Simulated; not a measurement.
**A point defect in InP**

The calculation used DFT PBE, scalar-relativistic, plane waves, PAW. (420 eV cutoff, 3×3×3 k-mesh, Gaussian smearing of 0.01 eV, collinear spin in charge 0, -2 alone)

Host crystal, relaxed:

```
In P
1.0
     4.20628    0.00000    0.00000
    -2.10314    3.64274    0.00000
     0.00000    0.00000    6.90505
In P
2 2
Direct
  0.66667 0.33333 0.50017
  0.33333 0.66667 0.00017
  0.66667 0.33333 0.87483
  0.33333 0.66667 0.37483
```

Supercell of 16 atoms, rows in host cell vectors: 0 0 -1; 0 -2 0; -2 0 0. Atoms relax at the host's cell, keeping the symmetry that the supercell leaves at the site. The cell is small, so energies carry finite-size errors of tenths of an eV. The host's Kohn–Sham gap is 0.50 eV. Atoms are taken from and returned to the elements' standard states. Charged cells are corrected for image charges with the computed static dielectric tensor (mean 14.2) and aligned with the host's potential at far atoms (alignment terms reach 0.40 eV; the program doubts the alignment in some charges, where it is up to 0.40 eV). No band-filling term is added, and the Fermi level counts from the host's valence band top.

The defect is an interstitial at (0.000, 0.000, 0.179) of the host cell.

```tsv
charge	E_f at the valence band top (eV)	over the neutral state (eV)	moment (μB)	largest move (Å)	atoms near the site
0	4.98	0.00	3.00	0.35	3 In at 2.52 Å, 3 P at 3.00 Å, 3 P at 3.05 Å
-1	5.69	0.71	0.00	0.64	3 In at 2.26 Å
-2	6.36	1.38	1.00	0.50	3 In at 2.28 Å
```

Among the charges computed the stable one is 0 at the valence band top and stays so across the gap. In charge -1, -2 the cell has partly filled bands: a level of the defect may be part filled, the carrier may sit in the host's bands, or levels may cross between the k points, so transitions that involve it are doubtful. Other sites of the defect weren't tried.

Q: Which element is it? Judge by the nearest distance in charge 0 and covalent radii.
A. Rb
B. Cs
C. Ba
D. Ta
E. N

A: E. The nearest neighbour is In at 2.52 Å, and the summed covalent radii with In are 3.57 Å for Ba, 3.86 Å for Cs, 2.13 Å for N, 3.62 Å for Rb, 3.12 Å for Ta, so N fits best. Bonds can miss such sums by a tenth of an ångström or more.

This wurtzite form isn't the usual stable structure of the compound.

Timing: 7 of the runs behind this needed 4 s to 2.5 min of wall time each (median 31 s), on 1 to 4 threads of Intel Xeon Platinum 8375C (Ice Lake) or Intel Xeon at 2.5 GHz (Skylake/Cascade Lake), where recorded. For example: PBE single point (16 atoms), 15 s on 4 threads; PBE relaxation (3 runs, 17 atoms), 80 s to 2.5 min each on 4 threads. Launch command of the longest: `dft run input.yaml --threads 4 --pin off --max-ram 10240MiB --backend cpu --events-out ev --progress --plain --runs-dir out`. The times give a sense of scale, and aren't a controlled comparison. Some machines were shared, so the times are rough. The program was a development build.
